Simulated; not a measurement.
Does ZnGa2S4 in I-42m form from Ga2S3 and ZnS?

Plane-wave DFT with scalar-relativistic PAW potentials, cutoff 500 eV, Γ-centred meshes chosen by cell and gap, Gaussian smearing with energies taken to zero width. Every cell was relaxed (cell and atoms) in a run of its own, within the symmetry of its start. Functional: r2SCAN.

The ternary relaxed to I-42m, 7 atoms in the computed cell, a = 5.192 Å, c = 10.798 Å; sites (symmetry × multiplicity) Zn -42m × 2, Ga -4.. × 4, S ..m × 8.

Total energies hold large constants for each element; a whole number of eV per atom of each element is taken off below, which cancels in a balanced reaction.

| compound | lowest structure computed | structures tried | V (Å³/atom) | gap on mesh (eV) | E (eV per formula unit, common shift removed) |
| --- | --- | --- | --- | --- | --- |
| ZnGa2S4 | I-42m | 1 | 20.79 | 2.49 | -5.6512 |
| Ga2S3 | Cc | 2 | 21.97 | 2.33 | -4.0496 |
| ZnS | F-43m | 6 | 19.56 | 2.70 | -1.4503 |

Balance the reaction and work out its energy at 0 K.

The balance is Ga2S3 + ZnS → ZnGa2S4. ΔE = -0.151 eV per formula unit, -22 meV/atom, and the volume changes by -2.3 %. The ternary lies below these binaries, so it can form from them; whether it is stable also hangs on other ternaries and on other oxidation states, which this balance leaves out. Against the elements it is bound by 0.88 eV/atom, 41 times the size of this reaction energy: most of the binding is already in the binaries, and stability is decided by the small rest. A lower form of a binary that wasn't tried would raise the value, and a lower form of the ternary would lower it.

Cost: 6 timed runs behind this (inputs of 2 to 32 atoms) needed 15 s to 13 min of wall time each (median 44 s), on 1 to 10 threads of various AMD EPYC, Arm Neoverse and Intel Xeon processors (where recorded). Launch command of the longest: `dft run input.yaml --threads 2 --pin off --max-ram 5120MiB --backend cpu --events-out ev --progress --plain --runs-dir out`. Some hosts were shared, and the program was a development build.
